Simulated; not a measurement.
A 7-atom cell of Nb₂O₅ (C2/m) from a materials database, relaxed with r2SCAN in a plane-wave code: it is monoclinic, C2/m (No. 12); conventional cell a = 12.895 Å, b = 3.824 Å, c = 3.983 Å, β = 90.7°, 14.03 Å³ an atom. Nb is surrounded by 6 O at 1.77–2.21 Å; O is surrounded by 2 Nb at 1.77–2.21 Å; O is surrounded by 2 Nb at 1.90 Å; O is surrounded by 3 Nb at 1.99–2.20 Å. The primitive cell holds 7 atoms in 98.18 Å³. No spin polarisation and no zero-point or thermal motion.

Computed values: HSE06 (4×4×4) gives a least gap of 3.72 eV and a least direct gap of 4.43 eV. PBEsol's static dielectric constant, on its own cell and averaged over directions, is 24.9.

Task: What is the density?

Result: The cell holds 2 Nb, 5 O: M = 2×92.906 + 5×15.999 = 265.81 u in V = 98.18 Å³. ρ = 1.66054 × M/V = 1.66054 × 265.81/98.18 = 4.496 g/cm³, for the static r2SCAN lattice.

Task: At what wavelength does absorption set in by HSE06, excitons left aside?

Result: λ = 1239.84 eV nm/E: 333 nm for the least gap, where it needs phonons and is weak, and 280 nm for direct transitions. That lies in the ultraviolet, so by this gap the crystal is transparent to visible light.

Task: As a gate dielectric 2 nm thick, what equivalent oxide thickness and capacitance would it have, with 3.9 for amorphous SiO₂?

Result: EOT = t × 3.9/κ = 2 × 3.9/24.9 = 0.31 nm; C/A = ε₀κ/t = 8.854 × 24.9/2 = 110.2 fF/µm². This takes the ideal crystal's mean κ, without interface layers; the tensor is anisotropic (14.4, 30.0, 30.2), so an oriented film differs.

Spin-orbit coupling is left out.

The meshes of the hybrids are coarse, so their gaps aren't converged to the digits shown.

Wall times: PBE band structure (7 atoms), 9.3 s; PBE relaxation (7 atoms), 29 s; PBEsol relaxation (7 atoms), 39 s; r2SCAN relaxation (7 atoms), 46 s; HSE06 single point (7 atoms), 96 s; PBEsol phonon run, 5.2 min. They ran on 4 threads of Arm Neoverse V1. Launch command: `dft run input.yaml --threads 4 --pin off --max-ram 6451MiB --backend cpu --events-out ev --progress --plain --runs-dir out`. This isn't a like-for-like benchmark. The hosts were shared with other jobs. The program was a development build.
